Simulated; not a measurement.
AgRh:

```xyz
2
Lattice="2.7776 0.0000 0.0000 -1.3888 2.4055 0.0000 0.0000 0.0000 4.8086" Properties=species:S:1:pos:R:3 pbc="T T T"
Ag    0.0000    0.0000    2.4043
Rh    1.3888    0.8018    0.0000
```

The cell comes from a database or a generator and needn't be the stable form of this composition.

Base run:

| Item | Value |
| --- | --- |
| Program | unnamed code |
| Functional | LDA |
| Potentials or basis | all-electron LAPW, scalar-relativistic |
| Cutoff | 263 eV |
| Density cutoff | 1052 eV |
| Basis error allowed | 0.001 eV/atom |
| k mesh | 11 × 11 × 6 |
| Occupations | fermi-dirac, width 0.05 eV |
| Spin | no spin polarisation |

Its results: pressure -15.6 GPa.

Problem. After a change of settings the same cell gave: pressure -6.5 GPa. Which change was it?
A. functional from LDA to r2SCAN
B. functional from LDA to PBEsol
C. functional from LDA to PBE
D. functional from LDA to PBEsol; k mesh from 11 × 11 × 6 to 8 × 8 × 4

Solution. A.

Not every run made on this cell is shown here.

Cost: 11 timed runs behind this (inputs of 2 atoms) needed 17 to 62 s of wall time each (median 23 s), on one thread of various Arm Neoverse and Intel Xeon processors. The hosts were shared, and the program was a development build.
